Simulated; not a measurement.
**Pressure against volume: W**

```yaml
crystal:
  lattice:
    - [-1.58516, 1.58516, 1.58516]
    - [1.58516, -1.58516, 1.58516]
    - [1.58516, 1.58516, -1.58516]
  atoms:
    - { symbol: W, position: [0.00000, 0.00000, 0.00000] }
```

The cell is the one relaxed in the Materials Project (mp-91), not relaxed further here; entries there can be hypothetical.

No spin–orbit coupling, which matters for the heavy atoms here.

Methods: DFT, r2SCAN, all-electron LAPW, scalar-relativistic; DFT, r2SCAN, PAW with the program's default frozen-core files, scalar-relativistic.

For LAPW: a Γ-centred 16×16×16 k mesh, Fermi–Dirac smearing of 0.03 eV, basis error target 1 meV/atom, no spin polarisation. PAW takes a cutoff of 500 eV at this cell (files made with PBE, cores remade for this functional). The runs share mesh, smearing and spin set-up. Plane-wave (PAW) pressures include the program's estimate of the Pulay term.

The cell above is scaled evenly, with fractional coordinates and shape held.

Problem. Estimate the equilibrium volume and bulk modulus that all-electron LAPW gives for this fixed shape.

Solution. V0 = 15.91 Å³/atom, B0 = 310 GPa, B0′ = 4.1, from a third-order Birch–Murnaghan fit to these pressures:
```
V/V(cell)  V (Å³/atom)  P, LAPW (GPa)  P, PAW (GPa)  free energy over the lowest listed, PAW (meV/atom)
   0.9600       15.295          13.18         13.20                                                24.1
   0.9800       15.614           5.95          5.92                                                 5.2
   1.0000       15.932          -0.51         -0.57                                                 0.0
   1.0200       16.251          -6.34         -6.43                                                 7.1
   1.0400       16.570         -11.68        -11.78                                                25.2
```

PAW's V0 lies -0.02 % from the all-electron value and its B0 0.5 %. Symmetry fixes shape and coordinates here, so this is the relaxed modulus.

Run times: 10 timed runs behind this took 2.6 to 14 s of wall time each (median 9.7 s), on one thread (processor not recorded). The program was a development build.
